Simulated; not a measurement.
## SnO2: S on an O site

All numbers are calculated (PBEsol, no spin polarisation, no spin-orbit coupling; PAW set soft_2, 420 eV, k-mesh 3×3×3), not measured.

The relaxed host crystal (Kohn–Sham gap 0.92 eV):

```xyz
6
Lattice="4.7684 0.0000 0.0000 0.0000 4.7684 0.0000 0.0000 0.0000 3.2124" Properties=species:S:1:pos:R:3 pbc="T T T"
Sn    2.3842    2.3842    1.6062
Sn    0.0000    0.0000    0.0000
O     0.9239    3.8446    1.6062
O     3.8446    0.9239    1.6062
O     1.4604    1.4604    0.0000
O     3.3081    3.3081    0.0000
```

Supercell of 24 atoms, rows of the matrix [[1,1,0],[1,-1,0],[-1,0,-2]] times the cell vectors; S on an O site at (0.194, 0.806, 0.500) in fractions of the cell above. Atoms are relaxed at the host's cell.

Distances from the S atom (Å), by shell of the perfect crystal:

| shell | perfect crystal | relaxed, charge 0 |
| --- | --- | --- |
| 3 Sn | 2.07 | 2.30 (2.24 to 2.33) |
| 1 O | 2.61 | 2.59 |
| 8 O | 2.92 | 3.01 (3.00 to 3.03) |

| charge | gap of the cell on the mesh (eV) | carriers |
| --- | --- | --- |
| 0 | 0.59 | none in the bands |

On this mesh the host's own supercell has a gap of 0.92 eV.

Formation energy of the neutral defect: 4.37 eV, taking atoms from and to the elements' standard states (no corrections for gases), so it belongs to those chemical potentials alone.

Caveats: semilocal functionals make gaps too small, which shifts levels too; small supercell, so energies and levels can be off by tenths of an eV; the atoms kept the symmetry of the start, so a distorted state could lie lower.

Cost: 4 of the runs behind this (inputs of 6 to 24 atoms) took 1.5 to 25 s of wall time each, on 8 threads of AMD EPYC 9B14 (Zen 4). For example: PBEsol single point (24 atoms), 1.9 s; PBEsol cell relaxation (6 atoms), 3.1 s; PBEsol relaxation (24 atoms), 25 s. This isn't a like-for-like benchmark. The machines were shared with other jobs. The program was a development build.
